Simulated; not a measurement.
Ta₃Ru: moving Ta off its site

Ta₃Ru, Fm-3m, a = 6.464 Å. The structure is a Materials Project entry; whether it is the stable form wasn't checked. The program: PBE, PAW, 420 eV, Γ-centred 14×14×14 mesh on 4 atoms, Gaussian smearing 0.15 eV; no spin polarisation.

```yaml
crystal:
  lattice:
    - [0.00000, 3.23204, 3.23204]
    - [3.23204, 0.00000, 3.23204]
    - [3.23204, 3.23204, 0.00000]
  atoms:
    - { symbol: Ta, position: [0.25000, 0.25000, 0.25000] }
    - { symbol: Ta, position: [0.75000, 0.75000, 0.75000] }
    - { symbol: Ta, position: [0.50000, 0.50000, 0.50000] }
    - { symbol: Ru, position: [0.00000, 0.00000, 0.00000] }
```

Atom 3 (Ta) moves by x along the unit vector (0.000, 1.000, 0.000), with its periodic images; all else is held. y is the free energy of the cell over the start, F the force along the path summed over the moved atoms.

| x (Å) | y (meV) | F (eV/Å) |
| --- | --- | --- |
| -0.100 | ? | ? |
| -0.060 | 29.0 | 0.97 |
| -0.020 | 3.2 | 0.32 |
| 0.000 | 0.0 | 0.00 |
| 0.040 | 12.9 | -0.65 |
| 0.080 | 51.5 | -1.28 |

**Question.** Fit y = c2 x² + c3 x³ + c4 x⁴ to the energies of the other rows, give the force constant, and predict energy and force of the missing row.

**Answer.** Least squares on the rows shown. y = 8063 x² − 12.51 x³ − 2320 x⁴. The force constant is 2 c2 = 16.1 eV/Å² (for all images moving together, not for a lone atom). The force −dy/dx at the missing row is 1.60 eV/Å (computed 1.60). At x = -0.100 the fit asked for gives 80.4 meV. The run gave 80.4 meV, the same to the digits shown. The form still works here, 29 % of the fitted range beyond its end.

Spin–orbit coupling is left out, which can shift energies with elements as heavy as these.

Cost: 6 runs of about 1.7 core-minutes in all, on Intel Xeon 6975P-C (Granite Rapids) (shared hosts).